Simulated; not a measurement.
**Structures of Bi2Pt: which is lowest?**

Plane-wave DFT with scalar-relativistic PAW potentials, cutoff 420 eV, Γ-centred meshes chosen by cell and gap, Gaussian smearing with energies taken to zero width. Every cell was relaxed (cell and atoms) in a run of its own, within the symmetry of its start. Functional: PBEsol.

Relaxed structures (starts from databases or built by putting these elements on another compound's sites):
A. C2/m, 6 atoms in the computed cell, a = 12.831 Å, b = 4.200 Å, c = 5.746 Å, β = 102.6°; sites (symmetry × multiplicity) Bi m × 4 + m × 4, Pt m × 4; start: built
B. Pa-3, 12 atoms in the computed cell, a = 6.722 Å; sites (symmetry × multiplicity) Bi .3. × 8, Pt .-3. × 4; start: database
C. P-3m1, 3 atoms in the computed cell, a = 4.027 Å, c = 5.606 Å; sites (symmetry × multiplicity) Bi 3m. × 2, Pt -3m. × 1; start: database

Question: Rank them by energy. Could pressure change the order?

Answer:
```csv
structure,group,E − E(lowest) (meV/atom),V (Å³/atom),gap on mesh (eV)
B,Pa-3,0.0,25.31,0.00
A,C2/m,6.8,25.19,0.00
C,P-3m1,41,26.24,0.00
```

B is lowest, 7 meV/atom under A. The two lowest differ in volume by under 3 %, too little for a first-order estimate of what pressure does to that pair (other pairs aren't weighed here); with rigid cells even 3 % in favour of the higher one would need about 1 GPa. Other structures may lie lower than all of these, and vibrations aren't counted.

Spin-orbit coupling is left out, which matters for the bands of heavy elements. For Tl, Pb and Bi spin-orbit coupling shifts energies too.

Run times: 3 timed runs behind this (PBEsol cell relaxation; inputs of 3 to 12 atoms) needed 64 s to 15 min of wall time each, on 1 to 4 threads of Arm Neoverse V1 or Arm Neoverse V2 (where recorded). Launch command of the longest: `dft run input.yaml --threads 1 --pin off --max-ram 2560MiB --backend cpu --events-out ev --progress --plain --runs-dir out`. Some hosts were shared, so the times are rough. The program was a development build.
